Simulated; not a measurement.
# Property card for Ti₃Sn

All numbers below come from DFT PBE, scalar-relativistic, plane waves, PAW.

Plane waves to 420 eV, a k mesh through Γ of 8×8×8 on the computed 8-atom cell and Gaussian smearing (0.10 eV); no spin polarisation.

The structure is relaxed at this level of theory with its symmetry kept. Whether it is the stable form of this composition wasn't checked.

```yaml
crystal:
  lattice:
    - [2.88778, -5.25533, 0.00000]
    - [2.88778, 5.25533, 0.00000]
    - [0.00000, 0.00000, 4.74996]
  atoms:
    - { symbol: Ti, position: [0.17666, 0.82334, 0.75000] }
    - { symbol: Ti, position: [0.82334, 0.17666, 0.25000] }
    - { symbol: Ti, position: [0.16767, 0.31499, 0.75000] }
    - { symbol: Ti, position: [0.31499, 0.16767, 0.25000] }
    - { symbol: Ti, position: [0.83233, 0.68501, 0.25000] }
    - { symbol: Ti, position: [0.68501, 0.83233, 0.75000] }
    - { symbol: Sn, position: [0.66736, 0.33264, 0.75000] }
    - { symbol: Sn, position: [0.33264, 0.66736, 0.25000] }
```

| Item | Value |
| --- | --- |
| Space group | Cmcm (No. 63) |
| Volume per atom | 18.02 Å³ |
| Formation energy from the elements' standard states (uncorrected) | -0.300 eV/atom |
| Kohn–Sham band gap | none (metal) |
| Density of states at the Fermi level | 7.47 states/eV per cell |
| Löwdin character within 0.5 eV of the Fermi level | Ti 3d 91 % |
| Bulk modulus | 116 GPa |
| Its pressure derivative | 4.1 |
| Bader charges (e) | Ti (2 in the cell) 0.56, Ti (4 in the cell) 0.49, Sn (2 in the cell) -1.54 |

Timing: 11 of the runs behind this (inputs of 2 to 8 atoms) took 5.6 s to 2.6 min of wall time each (median 1.7 min), on 1 to 4 threads of Arm Neoverse V2 or Intel Xeon 6975P-C (Granite Rapids), where recorded. Among them: PBE cell relaxation, 88 s on 2 threads; PBE fixed-volume relaxation (7 runs), 94 s to 2.1 min each on 2 threads; PBE single point, 2.6 min on 2 threads. Each time covers all that its run computed. Some hosts were shared with other jobs. The program was a development build.
